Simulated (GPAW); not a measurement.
The system is K.

```xyz
1
Lattice="0.0000 3.3919 3.3919 3.3919 0.0000 3.3919 3.3919 3.3919 0.0000" Properties=species:S:1:pos:R:3 pbc="T T T"
K     0.0000    0.0000    0.0000
```

This isn't the form of K at room conditions, which is bcc.

- Program: GPAW 26.7.0
- Task: single point
- Functional: PBE
- Potentials or basis: GPAW PAW data sets (gpaw-data 1.2.1)
- Cutoff: 600 eV
- Basis: pw
- k mesh: 7 × 7 × 7
- Occupations: fermi-dirac, width 0.05 eV
- Spin: no spin polarisation

On this cell: pressure -0.2 GPa; band gap on the k mesh none (metal or under the smearing width).

The same run follows on a disturbed copy (cell strained at random at fixed volume):

```xyz
1
Lattice="0.0372 3.4688 3.2843 3.3559 0.0121 3.3095 3.4063 3.5444 -0.0384" Properties=species:S:1:pos:R:3 pbc="T T T"
K     0.0197   -0.0036   -0.0017
```

Question: What changes?

Answer: The energy (extrapolated to zero smearing) moves by +1.8 meV/atom; pressure -0.2 GPa; band gap on the k mesh none (metal or under the smearing width).

Stress tensor (GPa, compression positive):
```
-0.16 -0.07  0.02
-0.07 -0.29  0.06
 0.02  0.06 -0.14
```

Run times: of two timed runs behind this (PBE single point), the shorter took 9.6 s of wall time and the longer 64 s, on one thread of Arm Neoverse V2. The hosts were shared, so the times are rough.
